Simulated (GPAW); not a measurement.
Ta2CN:

```xyz
4
Lattice="3.1468 0.0000 0.0000 0.0000 3.1468 0.0000 0.0000 0.0000 4.4577" Properties=species:S:1:pos:R:3 pbc="T T T"
Ta    1.5734    1.5734    2.2288
Ta    0.0000    0.0000    0.0000
N     1.5734    1.5734    0.0000
C     0.0000    0.0000    2.2288
```

The cell comes from a database or a generator and needn't be the stable form of this composition.

Base run:

| Property | Result |
| --- | --- |
| Program | GPAW 26.7.0 |
| Functional | PBEsol |
| Potentials or basis | PAW data sets generated in the run's folder for this functional |
| Cutoff | 600 eV |
| Basis | pw |
| k mesh | 7 × 7 × 5 |
| Occupations | fermi-dirac, width 0.05 eV |
| Spin | no spin polarisation |

Its results: band gap on the k mesh none (metal or under the smearing width); pressure -12.6 GPa.

Question: The run is repeated on the same cell with these changes: functional from PBEsol to LDA; potentials or basis from PAW data sets generated in the run's folder for this functional to the program's PAW data sets (release 1.2.1) made for this functional. What comes out?

Answer: Band gap on the k mesh none (metal or under the smearing width); pressure -20.1 GPa.

Caveats: the cutoff is short for stress and forces, so pressures can be off by a GPa or more; so large a pressure means that the cell lies far from this level's equilibrium, or that cutoff or potentials fall short (some runs).

Wall-clock times with 4 atoms in the input: LDA single point, 27 s on one thread of Arm Neoverse V2; PBEsol single point, 30 s on one thread of Intel Xeon Platinum 8375C (Ice Lake). The times give a sense of scale, and aren't a controlled comparison. The hosts were shared with other jobs, which can slow a run.
